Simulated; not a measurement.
How much do the gradients of LaScO3 depend on the method?

Cell: a Materials Project structure (computed, not necessarily an observed phase).

Space group Pnma (No. 62); a = 5.8035, b = 8.1023, c = 5.6851 Å.

| site | Wyckoff | site symmetry | x | y | z |
| --- | --- | --- | --- | --- | --- |
| La | 4c | .m. | 0.9554 | 0.2500 | 0.0115 |
| Sc | 4b | -1 | 0.5000 | 0.0000 | 0.0000 |
| O9 | 4c | .m. | 0.5338 | 0.2500 | 0.8995 |
| O13 | 8d | 1 | 0.2963 | 0.9465 | 0.7036 |

One atom of each set is listed.

First run. Computed with an electronic-structure code: DFT, PBE, plane waves and PAW, scalar-relativistic, 420 eV cutoff, Γ-centred 4×3×4 k-points, Fermi–Dirac smearing 0.02 eV.

| site | V_zz (10²¹ V/m²) | η |
| --- | --- | --- |
| La | -12.81 | 0.08 |
| Sc | 0.71 | 0.96 |
| O9 | 0.83 | 0.32 |
| O13 | 1.91 | 0.26 |

Second run. The same atoms and settings, except that the functional is r2SCAN and the cutoff is 500 eV.

Q: What does the second run give?

A: 

```csv
site,V_zz,η,change of V_zz
La,-13.05,0.07,-0.24
Sc,-0.66,0.98,–
O9,0.85,0.21,+0.02
O13,1.88,0.22,-0.03
```

The largest change of V_zz along a kept axis is on La, from -12.81 to -13.05. In per cent, |V_zz| changes by +2 on La, -2 to +2 on O (all sites that start above 0.5, bar those whose gradient vanishes or changes sign or whose main axis turns by over 40°). On Sc the largest principal value lies along another axis in the second run, so the two V_zz can't be compared directly.

Without spin–orbit coupling (the program notes it for La) the gradients can shift by some per cent, and by up to a factor of two, as the program warns.

Timing: of two timed runs behind this (inputs of 20 atoms), the shorter took 64 s of wall time and the longer 2.3 min, on one thread of Arm Neoverse V1. Launch command: `dft run input.yaml --threads 1 --pin off --max-ram 2560MiB --backend cpu --events-out ev --progress --plain --runs-dir out`. The hosts were shared, and the program was a development build.
